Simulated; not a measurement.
# InGaN2: the cost of one run

Method: DFT PBEsol, scalar-relativistic, plane waves, PAW.

### Step 1. The starting structure

The structure is trigonal, space group P3m1 (No. 156). Conventional cell: a = 3.354 Å, b = 3.354 Å, c = 5.500 Å, α = 90.00°, β = 90.00°, γ = 120.00°. In (site symmetry 3m) is surrounded by 4 N at 2.10 to 2.17 Å. Around Ga (site symmetry 3m) lie 4 N at 1.92 to 2.02 Å. N (site symmetry 3m) is surrounded by 1 Ga at 1.92 Å and 3 In at 2.10 Å. N (site symmetry 3m) has 3 Ga at 2.02 Å and 1 In at 2.17 Å as nearest neighbours.

Coordinates:

```xyz
4
Lattice="3.3536 0.0000 0.0000 -1.6768 2.9043 0.0000 0.0000 0.0000 5.4997" Properties=species:S:1:pos:R:3 pbc="T T T"
In    0.0000    0.0000    5.4838
Ga    1.6768    0.9681    2.7274
N     1.6768    0.9681    0.8030
N     0.0000    0.0000    3.3139
```

It goes back to an entry of the Materials Project, which need not be the stable form.

It is the result of an earlier relaxation at this level (volume 13.39 Å³/atom; gap on the mesh: 0.31 eV).

### Step 2. The reference cell

The reference gives a free energy of -10026.4223 eV, pressure 0.00 GPa, largest force 0.001 eV/Å and gap on the mesh 0.31 eV. It was computed beforehand with the settings of the runs below.

### Step 3. Next: a sublattice displacement scan

Every Ga atom is moved by x along the Cartesian unit vector (0.707, -0.707, 0.000); the cell and all other atoms stay fixed. Forces below are components along that vector, summed over the moved atoms.

### Step 4. x = -0.300 Å

Input file input.yaml:

```yaml
crystal:
  lattice:
    - [3.3535558111, 0.0, 0.0]
    - [-1.6767779056, 2.9042645254, 0.0]
    - [0.0, 0.0, 5.4997131162]
  atoms:
    - { symbol: In, position: [0.0, 0.0, 0.9971100051] }
    - { symbol: Ga, position: [0.6399315973, 0.4063749012, 0.4959163618] }
    - { symbol: "N", position: [0.6666666667, 0.3333333333, 0.1460088809] }
    - { symbol: "N", position: [0.0, 0.0, 0.6025637522] }
basis:
  ecutwfc: 420
kpoints:
  mp_grid: { grid: [12, 12, 6] }
hamiltonian:
  xc: pbesol
scf:
  occupations: { method: gaussian, width: 0.03 }
output:
  forces: true
  stress: true
  eigenvalues: true
```

Launch:

```sh
dft run input.yaml --threads 1 --pin off --max-ram 2560MiB --backend cpu --events-out ev --progress --plain --runs-dir out
```

Q: Estimate wall time and peak memory on 1 thread of Intel Xeon 6975P-C (Granite Rapids), shared host.

About 34 s, with a peak of 0.76 GiB.
